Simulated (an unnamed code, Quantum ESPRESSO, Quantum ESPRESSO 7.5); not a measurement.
# Tuning the work function of Fe(100)

Which overlayers raise and which lower the work function of Fe(100), and does electronegativity predict it?

Method: plane-wave DFT, PBE, GBRV ultrasoft pseudopotentials (geometry by the unnamed code with PAW datasets; geometry under PBE), in Quantum ESPRESSO 7.5.

The experiments to compare with:

For Fe (clean (100) face), “Anisotropic work function of elemental crystals” (2019, arxiv:1902.07811) quotes earlier work: work function (clean (100) face) 4.75 eV.

This is a report of a sequence of runs, with most program output left out.

## 1. The structure

The cell holds 5 atoms: 5 Fe. Its edges and angles: a = 2.870 Å, b = 2.870 Å, c = 21.740 Å, α = 90.0°, β = 90.0°, γ = 90.0°. It derives from Fe. Vacuum lies along c.

This is the clean slab. Each overlayer is one atom a surface cell, set on the hollow site and held there by symmetry.

## 2. Geometry from the unnamed code, clean face

A relaxation in the unnamed code fixes the structure of this slab for the runs on it.

File input.yaml:

```yaml
crystal:
  lattice:
    - [2.87, 0.0, 0.0]
    - [0.0, 2.87, 0.0]
    - [0.0, 0.0, 21.74]
  atoms:
    - { symbol: Fe, position: [0.0, 0.0, 0.3679852806], spin: 2.5 }
    - { symbol: Fe, position: [0.5, 0.5, 0.4339926403], spin: 2.5 }
    - { symbol: Fe, position: [0.0, 0.0, 0.5], spin: 2.5 }
    - { symbol: Fe, position: [0.5, 0.5, 0.5660073597], spin: 2.5 }
    - { symbol: Fe, position: [0.0, 0.0, 0.6320147194], spin: 2.5 }
magnetization:
  spin_polarized: true
kpoints:
  mp_grid: { grid: [8, 8, 1] }
hamiltonian:
  xc: pbe
scf:
  occupations: { method: fermi_dirac, width: 0.1 }
  convergence: { dr2_threshold: 1.0e-08 }
efield:
  axis: 3
  dipole_correction: true
  ramp_position: 0.97
  ramp_width: 0.04
relax:
  f_tol: 0.01
  constraints: [{ sites: [0, 1, 2] }]
output:
  write_potential: true
  write_density: true
  volumetric_format: npy
```

Started as:

```console
dft run input.yaml --threads 4 --pin off --max-ram 8192MiB --backend cpu --events-out ev --progress --plain --runs-dir out
```

It took 35 s on 4 threads of Arm Neoverse V2, shared host; peak memory 0.6 GiB; 2.2 min of CPU time.

The steps of the relaxation:

| step | energy less that of the first step (eV) | largest force component (eV/Å) |
| --- | --- | --- |
| 1 | 0.0000 | 0.4445 |
| 2 | -0.0140 | 0.2414 |
| 3 | -0.0194 | 0.0140 |
| 4 | -0.0194 | 0.0001 |

Forces are held to the 8 operations that the run works with; a distortion that breaks them can't arise in this run.

The atoms that moved most (Å):

| atom | dx | dy | dz | length |
| --- | --- | --- | --- | --- |
| Fe5 | 0.000 | 0.000 | -0.082 | 0.082 |

Final coordinates:

```xyz
5
Lattice="2.8700 0.0000 0.0000 0.0000 2.8700 0.0000 0.0000 0.0000 21.7400" Properties=species:S:1:pos:R:3
Fe    0.0000    0.0000    8.0000
Fe    1.4350    1.4350    9.4350
Fe    0.0000    0.0000   10.8700
Fe    1.4350    1.4350   12.3082
Fe    0.0000    0.0000   13.6582
```

The relaxation lowers the energy by 4 meV an atom. Held were the atoms numbered 1, 2 and 3; the forces quoted are those on the free ones.

Read from the output:

```
free energy                     : -22399.9002 eV
energy at zero smearing         : -22399.8096 eV
smearing term TS                : 0.1813 eV
Fermi energy                    : 3.434 eV
magnetization                   : 13.26 μB
absolute magnetization          : 13.83 μB
site moments                    : 2.972, 2.395, 2.523, 2.316, 2.923 μB
symmetry operations             : 8
work function of the upper face : 3.870 eV
work function of the lower face : 3.849 eV
dipole along the normal         : -9.47e-4 e·Å
```

## 3. SCF with pw.x, clean face

Open boundaries by another road: assume_isolated = 'esm' with bc1, the slab centred on z = 0.

Level of this step: plane-wave DFT, PBE, GBRV ultrasoft pseudopotentials (Quantum ESPRESSO 7.5).

File clean.esm.in:

```
&control
  prefix = 'clean.esm'
  outdir = './out'
  pseudo_dir = './pseudo'
  calculation = 'scf'
  tprnfor = .true.
/
&system
  ibrav = 0
  nat = 5
  ntyp = 1
  ecutwfc = 40
  ecutrho = 200
  occupations = 'smearing'
  smearing = 'mv'
  degauss = 0.02
  assume_isolated = 'esm'
  esm_bc = 'bc1'
  nspin = 2
  starting_magnetization(1) = 0.42
/
&electrons
  conv_thr = 1e-07
  mixing_beta = 0.4
  electron_maxstep = 120
  mixing_mode = 'local-TF'
/
ATOMIC_SPECIES
  Fe  55.8450  fe_pbe_v1.5.uspp.F.UPF
CELL_PARAMETERS angstrom
  2.87000000000000 0.00000000000000 0.00000000000000
  0.00000000000000 2.87000000000000 0.00000000000000
  0.00000000000000 0.00000000000000 21.74000000000000
ATOMIC_POSITIONS crystal
  Fe  0.000000000000 0.000000000000 -0.130132879102
  Fe  0.500000000000 0.500000000000 -0.064125519402
  Fe  0.000000000000 0.000000000000 0.001881840298
  Fe  0.500000000000 0.500000000000 0.068037320128
  Fe  -0.000000000000 0.000000000000 0.130132879102
K_POINTS automatic
  8 8 1 0 0 0
```

Started as:

```console
OMP_NUM_THREADS=1 mpirun -n 4 pw.x -nk 4 -in clean.esm.in > clean.esm.out
```

Read from the output:

- free energy: -17028.1929 eV
- Fermi energy: -3.866 eV
- magnetization: 13.61 μB
- absolute magnetization: 14.23 μB
- site moments: 3, 2.478, 2.619, 2.420, 2.974 μB
- vacuum line at the lower end of the cell, over the Fermi level: 3.868 eV
- vacuum line at the upper end of the cell, over the Fermi level: 3.864 eV

The potential energy, planar mean oscillates, so the rows of the table below give means over windows of 1.47 Å about each position, cut where the curve ends. Its maxima inside the range that stand out by 2 % of the span (Å: eV): -2.1: -5.70, -0.7: -5.50, 0.8: -5.53, 2.1: -7.02. Its minima: -2.8: -16.9, -1.4: -16.8, 0.0: -16.7, 1.5: -17.0, 2.8: -17.0.

Electrostatic potential energy of an electron; zero at the Fermi level. Table of potential energy, planar mean by z; means over each step:

| z (Å) | potential energy, planar mean (eV) |
| --- | --- |
| -10.13 | 3.87 |
| -8.66 | 3.87 |
| -7.19 | 3.87 |
| -5.72 | 3.81 |
| -4.25 | 2.15 |
| -2.78 | -10.7 |
| -1.31 | -11.1 |
| 0.16 | -11.1 |
| 1.63 | -11.6 |
| 3.10 | -9.47 |
| 4.57 | 3.04 |
| 6.04 | 3.84 |
| 7.51 | 3.86 |
| 8.98 | 3.86 |
| 10.45 | 3.86 |

The vacuum levels are read from the outermost 0.7 Å of the cell on either side.

The run needed 28 iterations to bring the estimated error under 1e-07 Ry; the largest force on any atom, held or free, is 0.45 eV/Å. The cell keeps a moment of 13.6 μB.

Inside the slab this potential holds the local part of the pseudopotentials, which can be repulsive at the nuclei; only its value in the vacuum has a meaning of its own.

## 4. Projected density of states, clean face

Projections on atomic orbitals tell which layers and orbitals hold the states near the zero of energy.

File clean.pdos.in:

```
&projwfc
  prefix = 'clean.esm'
  outdir = './out'
  filpdos = 'clean.pdos'
  Emin = -11.866
  Emax = 0.134
  DeltaE = 0.1
  ngauss = 0
  degauss = 0.01
/
```

Started as:

```console
OMP_NUM_THREADS=1 mpirun -n 4 projwfc.x -in clean.pdos.in > clean.pdos.out
```

Numbers from this step:

- spilling of the projection: 0.0047

Projected DOS an atom, spin up over height of the atomic layer and energy from the Fermi level. Columns are the atomic layers from the bottom up.

Values in states/eV, 22 rows by 5 columns, each cell a mean:
```
0.05 0.05 0.05 0.05 0.05
0.18 0.17 0.14 0.18 0.17
0.11 0.16 0.14 0.16 0.10
0.13 0.28 0.37 0.34 0.15
0.26 0.79 0.80 0.91 0.32
0.62 1.82 1.58 1.90 0.75
0.91 2.23 1.89 2.25 1.10
1.53 1.06 0.73 0.82 1.33
1.55 0.50 0.97 0.43 1.49
2.19 0.75 0.88 0.71 2.06
1.78 0.99 1.32 0.91 1.62
1.49 1.12 1.07 1.15 1.50
1.04 0.96 0.69 0.89 0.99
0.65 0.76 0.87 0.85 0.78
0.23 0.38 0.47 0.40 0.26
0.10 0.15 0.16 0.15 0.11
0.07 0.12 0.14 0.13 0.08
0.05 0.06 0.05 0.06 0.05
0.05 0.09 0.11 0.09 0.05
0.01 0.02 0.03 0.03 0.01
0.02 0.04 0.05 0.05 0.03
0.01 0.03 0.03 0.03 0.02
```
Columns: height of the atomic layer (Å) from -2.83 to 2.83; rows upwards: energy from the Fermi level (eV) from -8.00 to 1.40.

Projected DOS an atom, spin dn over height of the atomic layer and energy from the Fermi level. Columns are the atomic layers from the bottom up.

Ten even steps from '0' (0.00 states/eV) to '9' (1.75 states/eV), each cell a mean:
```
96459
72317
91219
63126
44443
56765
46565
23232
23332
23232
11211
01110
01010
00000
00000
00000
00000
00000
00000
00000
00000
00000
```
Columns: height of the atomic layer (Å) from -2.83 to 2.83; rows upwards: energy from the Fermi level (eV) from -8.00 to 1.40.

The atomic orbitals miss 0.5 % of the occupied states; for empty states the projections can miss much more.

## 5. Geometry from the unnamed code, Si overlayer

Level of this step: plane-wave DFT, PBE, unnamed-code PAW (unnamed code).

System of this step: Fe(100), 5 layers, one monolayer of Si on hollow sites. The cell holds 6 atoms: 5 Fe and 1 Si. Cell: a = 2.870 Å, b = 2.870 Å, c = 24.740 Å, α = 90.0°, β = 90.0°, γ = 90.0°. It derives from Fe. Vacuum lies along c.

input.yaml, the sections that differ from step 2:

```yaml
crystal:
  lattice:
    - [2.87, 0.0, 0.0]
    - [0.0, 2.87, 0.0]
    - [0.0, 0.0, 24.74]
  atoms:
    - { symbol: Fe, position: [0.0, 0.0, 0.3354890865], spin: 2.5 }
    - { symbol: Fe, position: [0.5, 0.5, 0.3934923201], spin: 2.5 }
    - { symbol: Fe, position: [0.0, 0.0, 0.4514955538], spin: 2.5 }
    - { symbol: Fe, position: [0.5, 0.5, 0.5094987874], spin: 2.5 }
    - { symbol: Fe, position: [0.0, 0.0, 0.567502021], spin: 2.5 }
    - { symbol: Si, position: [0.5, 0.5, 0.6215271407] }
# magnetization, kpoints, hamiltonian, scf, efield, relax, output: as in step 2
```

Started as:

```console
dft run input.yaml --threads 4 --pin off --max-ram 8192MiB --backend cpu --events-out ev --progress --plain --runs-dir out
```

Run time: 51 s. Hardware: 4 threads; peak memory 0.69 GiB; 3.3 min of CPU time.

Relaxation path:

| step | energy less that of the first step (eV) | largest force component (eV/Å) |
| --- | --- | --- |
| 1 | 0.0000 | 0.6971 |
| 2 | -0.0363 | 0.4407 |
| 3 | -0.0543 | 0.1500 |
| 4 | -0.0554 | 0.0332 |
| 5 | -0.0555 | 0.0023 |

Forces are held to the 8 operations that the run works with; a distortion that breaks them can't arise in this run.

The atoms that moved most (Å):

| atom | dx | dy | dz | length |
| --- | --- | --- | --- | --- |
| Si6 | 0.000 | 0.000 | -0.159 | 0.159 |
| Fe5 | 0.000 | 0.000 | -0.023 | 0.023 |

Final coordinates:

```cif
data_structure
_symmetry_space_group_name_H-M 'P 1'
_symmetry_Int_Tables_number 1
_cell_length_a 2.8700
_cell_length_b 2.8700
_cell_length_c 24.7400
_cell_angle_alpha 90.000
_cell_angle_beta 90.000
_cell_angle_gamma 90.000
_cell_volume 203.78
loop_
_atom_site_label
_atom_site_type_symbol
_atom_site_fract_x
_atom_site_fract_y
_atom_site_fract_z
_atom_site_occupancy
Fe1 Fe 0.00000 0.00000 0.33549 1
Fe2 Fe 0.50000 0.50000 0.39349 1
Fe3 Fe 0.00000 0.00000 0.45150 1
Fe4 Fe 0.50000 0.50000 0.50930 1
Fe5 Fe 0.00000 0.00000 0.56658 1
Si6 Si 0.50000 0.50000 0.61511 1
```

The relaxation lowers the energy by 9 meV an atom. Held were the atoms numbered 1, 2 and 3; the forces quoted are those on the free ones.

Numbers from this step:

```
free energy                     : -23036.6406 eV
energy at zero smearing         : -23036.5549 eV
smearing term TS                : 0.1713 eV
Fermi energy                    : 3.301 eV
magnetization                   : 12.44 μB
absolute magnetization          : 13.09 μB
site moments                    : 2.974, 2.420, 2.505, 2.490, 1.819, 0.09477 μB
work function of the upper face : 4.499 eV
work function of the lower face : 3.874 eV
dipole along the normal         : -0.02846 e·Å
```

## 6. Self-consistent run, Si overlayer

Level of this step: plane-wave DFT, PBE, GBRV ultrasoft pseudopotentials (Quantum ESPRESSO 7.5).

File Si.esm.in:

```
&control
  prefix = 'Si.esm'
  outdir = './out'
  pseudo_dir = './pseudo'
  calculation = 'scf'
  tprnfor = .true.
/
&system
  ibrav = 0
  nat = 6
  ntyp = 2
  ecutwfc = 40
  ecutrho = 200
  occupations = 'smearing'
  smearing = 'mv'
  degauss = 0.02
  assume_isolated = 'esm'
  esm_bc = 'bc1'
  nspin = 2
  starting_magnetization(1) = 0.42
/
&electrons
  conv_thr = 1e-07
  mixing_beta = 0.4
  electron_maxstep = 120
  mixing_mode = 'local-TF'
/
ATOMIC_SPECIES
  Fe  55.8450  fe_pbe_v1.5.uspp.F.UPF
  Si  28.0850  si_pbe_v1.uspp.F.UPF
CELL_PARAMETERS angstrom
  2.87000000000000 0.00000000000000 0.00000000000000
  0.00000000000000 2.87000000000000 0.00000000000000
  0.00000000000000 0.00000000000000 24.74000000000000
ATOMIC_POSITIONS crystal
  Fe  0.000000000000 0.000000000000 -0.139810521854
  Fe  0.500000000000 0.500000000000 -0.081807288254
  Fe  0.000000000000 0.000000000000 -0.023804054554
  Fe  0.500000000000 0.500000000000 0.033997533484
  Fe  0.000000000000 0.000000000000 0.091279312167
  Si  0.500000000000 0.500000000000 0.139810521854
K_POINTS automatic
  8 8 1 0 0 0
```

Started as:

```console
OMP_NUM_THREADS=1 mpirun -n 4 pw.x -nk 4 -in Si.esm.in > Si.esm.out
```

This step gave:

| Quantity | Value |
| --- | --- |
| free energy | -17159.6463 eV |
| Fermi energy | -4.2 eV |
| magnetization | 12.77 μB |
| absolute magnetization | 13.49 μB |
| site moments | 2.982, 2.470, 2.591, 2.529, 1.907, 0.1033 μB |
| vacuum line at the lower end of the cell, over the Fermi level | 3.876 eV |
| vacuum line at the upper end of the cell, over the Fermi level | 4.524 eV |

The potential energy, planar mean oscillates, so the rows of the table below give means over windows of 1.43 Å about each position, cut where the curve ends. Its maxima inside the range that stand out by 2 % of the span (Å: eV): -2.8: -5.63, -1.3: -5.63, 0.1: -5.65, 1.6: -6.05, 2.9: -11.0. Its minima: -3.4: -16.9, -2.1: -16.8, -0.6: -16.8, 0.8: -16.8, 2.3: -17.9, 3.4: -13.2.

Electrostatic potential energy of an electron; zero at the Fermi level. Table of potential energy, planar mean by z; means over each step:

| z (Å) | potential energy, planar mean (eV) |
| --- | --- |
| -11.65 | 3.88 |
| -10.22 | 3.88 |
| -8.79 | 3.88 |
| -7.37 | 3.87 |
| -5.94 | 3.73 |
| -4.51 | -0.427 |
| -3.08 | -11.3 |
| -1.65 | -11.2 |
| -0.22 | -11.3 |
| 1.21 | -11.4 |
| 2.64 | -13.9 |
| 4.07 | -4.83 |
| 5.50 | 4.16 |
| 6.93 | 4.52 |
| 8.36 | 4.52 |
| 9.79 | 4.52 |
| 11.22 | 4.52 |

The covered face stands at 4.52 eV against 3.86 eV when clean.

Inside the slab this potential holds the local part of the pseudopotentials, which can be repulsive at the nuclei; only its value in the vacuum has a meaning of its own.

## 7. Projections on atomic orbitals, Si overlayer

File Si.pdos.in:

```
&projwfc
  prefix = 'Si.esm'
  outdir = './out'
  filpdos = 'Si.pdos'
  Emin = -12.2
  Emax = -0.2
  DeltaE = 0.1
  ngauss = 0
  degauss = 0.01
/
```

Started as:

```console
OMP_NUM_THREADS=1 mpirun -n 4 projwfc.x -in Si.pdos.in > Si.pdos.out
```

This step gave:

| Item | Value |
| --- | --- |
| spilling of the projection | 0.0056 |

Projected DOS an atom, spin up over height of the atomic layer and energy from the Fermi level. Columns are the atomic layers from the bottom up.

Values in states/eV, 22 rows by 6 columns, each cell a mean:
```
0.05 0.04 0.03 0.03 0.06 0.06
0.20 0.19 0.17 0.19 0.30 0.25
0.16 0.19 0.17 0.19 0.17 0.20
0.19 0.40 0.48 0.41 0.44 0.30
0.26 0.89 0.90 0.74 1.08 0.57
0.68 1.93 1.58 1.61 1.53 0.20
0.91 2.10 1.89 1.88 1.07 0.10
1.68 0.96 0.93 0.58 1.25 0.08
1.38 0.49 0.63 0.55 0.70 0.08
2.39 0.84 0.94 1.20 0.98 0.13
1.64 0.97 1.41 1.52 1.04 0.17
1.57 1.18 1.14 1.23 0.83 0.22
0.97 0.86 0.50 0.53 0.56 0.20
0.63 0.78 0.90 0.87 0.76 0.34
0.21 0.35 0.45 0.48 0.43 0.24
0.11 0.16 0.18 0.21 0.29 0.21
0.08 0.12 0.13 0.11 0.10 0.07
0.03 0.05 0.05 0.06 0.10 0.10
0.05 0.09 0.10 0.07 0.05 0.05
0.01 0.03 0.03 0.03 0.05 0.07
0.03 0.06 0.06 0.06 0.12 0.16
0.01 0.01 0.01 0.02 0.08 0.11
```
Columns: height of the atomic layer (Å) from -3.46 to 3.46 (not evenly spaced); rows upwards: energy from the Fermi level (eV) from -8 to 1.3.

Projected DOS an atom, spin dn over height of the atomic layer and energy from the Fermi level. Columns are the atomic layers from the bottom up.

Ten even steps from '_' (0.00 states/eV) to '@' (2.06 states/eV), each cell a mean:
```
%%==--**==..
++....----::
@@..::..--..
==::....--__
------::--__
==++**++==__
==++++++==__
..::::====__
::--::::::__
..::::::::__
__......::..
__..........
______......
____________
____________
____________
____________
____________
____________
____________
____________
__________..
```
Columns: height of the atomic layer (Å) from -3.46 to 3.46 (not evenly spaced); rows upwards: energy from the Fermi level (eV) from -8 to 1.3.

The atomic orbitals miss 0.6 % of the occupied states; for empty states the projections can miss much more.

## 8. Geometry from the unnamed code, Ge overlayer

Level of this step: plane-wave DFT, PBE, unnamed-code PAW (unnamed code).

System of this step: Fe(100), 5 layers, one monolayer of Ge on hollow sites. The cell holds 6 atoms: 5 Fe and 1 Ge. Its edges and angles: a = 2.870 Å, b = 2.870 Å, c = 24.740 Å, α = 90.0°, β = 90.0°, γ = 90.0°. It derives from Fe. Vacuum lies along c.

input.yaml, as its differences from the input of step 5:

```diff
@@ -11,3 +11,3 @@
     - { symbol: Fe, position: [0.0, 0.0, 0.567502021], spin: 2.5 }
-    - { symbol: Si, position: [0.5, 0.5, 0.6215271407] }
+    - { symbol: Ge, position: [0.5, 0.5, 0.6278888932] }
 magnetization:
```

Started as:

```console
dft run input.yaml --threads 4 --pin off --max-ram 8192MiB --backend cpu --events-out ev --progress --plain --runs-dir out
```

It took 53 s on 4 threads; peak memory 0.75 GiB.

The steps of the relaxation:

| step | energy less that of the first step (eV) | largest force component (eV/Å) |
| --- | --- | --- |
| 1 | 0.0000 | 0.5429 |
| 2 | -0.0193 | 0.2739 |
| 3 | -0.0242 | 0.0397 |
| 4 | -0.0244 | 0.0127 |
| 5 | -0.0244 | 0.0003 |

Forces are held to the 8 operations that the run works with; a distortion that breaks them can't arise in this run.

The atoms that moved most (Å):

| atom | dx | dy | dz | length |
| --- | --- | --- | --- | --- |
| Fe5 | 0.000 | 0.000 | -0.082 | 0.082 |
| Ge6 | 0.000 | 0.000 | -0.061 | 0.061 |

The relaxed structure:

```xyz
6
Lattice="2.8700 0.0000 0.0000 0.0000 2.8700 0.0000 0.0000 0.0000 24.7400" Properties=species:S:1:pos:R:3
Fe    0.0000    0.0000    8.3000
Fe    1.4350    1.4350    9.7350
Fe    0.0000    0.0000   11.1700
Fe    1.4350    1.4350   12.6090
Fe    0.0000    0.0000   13.9580
Ge    1.4350    1.4350   15.4725
```

The relaxation lowers the energy by 4 meV an atom. Held were the atoms numbered 1, 2 and 3; the forces quoted are those on the free ones.

Read from the output:

```
free energy                     : -26695.7604 eV
energy at zero smearing         : -26695.6644 eV
smearing term TS                : 0.1921 eV
Fermi energy                    : 3.610 eV
magnetization                   : 12.28 μB
absolute magnetization          : 12.98 μB
site moments                    : 2.971, 2.385, 2.494, 2.343, 2.084, -0.01164 μB
work function of the upper face : 4.629 eV
work function of the lower face : 3.849 eV
dipole along the normal         : -0.03551 e·Å
```

## 9. SCF with pw.x, Ge overlayer

Level of this step: plane-wave DFT, PBE, GBRV ultrasoft pseudopotentials (Quantum ESPRESSO 7.5).

File Ge.esm.in:

```
&control
  prefix = 'Ge.esm'
  outdir = './out'
  pseudo_dir = './pseudo'
  calculation = 'scf'
  tprnfor = .true.
/
&system
  ibrav = 0
  nat = 6
  ntyp = 2
  ecutwfc = 40
  ecutrho = 200
  occupations = 'smearing'
  smearing = 'mv'
  degauss = 0.02
  assume_isolated = 'esm'
  esm_bc = 'bc1'
  nspin = 2
  starting_magnetization(1) = 0.42
/
&electrons
  conv_thr = 1e-07
  mixing_beta = 0.4
  electron_maxstep = 120
  mixing_mode = 'local-TF'
/
ATOMIC_SPECIES
  Fe  55.8450  fe_pbe_v1.5.uspp.F.UPF
  Ge  72.6300  ge_pbe_v1.4.uspp.F.UPF
CELL_PARAMETERS angstrom
  2.87000000000000 0.00000000000000 0.00000000000000
  0.00000000000000 2.87000000000000 0.00000000000000
  0.00000000000000 0.00000000000000 24.74000000000000
ATOMIC_POSITIONS crystal
  Fe  0.000000000000 0.000000000000 -0.144957703232
  Fe  0.500000000000 0.500000000000 -0.086954469632
  Fe  0.000000000000 0.000000000000 -0.028951235932
  Fe  0.500000000000 0.500000000000 0.029213297294
  Fe  -0.000000000000 0.000000000000 0.083739000771
  Ge  0.500000000000 0.500000000000 0.144957703232
K_POINTS automatic
  8 8 1 0 0 0
```

Started as:

```console
OMP_NUM_THREADS=1 mpirun -n 4 pw.x -nk 4 -in Ge.esm.in > Ge.esm.out
```

The run ended without convergence. The estimated SCF accuracy went from 2.49e+03 Ry in the first cycle kept to 0.0632 Ry at best and 0.0803 Ry in the last.

More iterations help only where the error still falls; otherwise the mixing, the start or the set-up has to change.

(Continued in part 2 of 2.)

[Logs are printed without paths, hosts, clocks, repeated set-up lines and the standing remarks that a program may print on its own settings, such as how far it seeks lower states.]

[Hosts, paths, dates, database ids (printed as entryN), source tags and the programs' standing remarks are cut or masked in the printed files.]

[Maps of the electrostatic potential energy from the unnamed code leave out the sawtooth potential of an applied field or a dipole correction, so their vacuum need not be flat; planar profiles and work functions include it.]
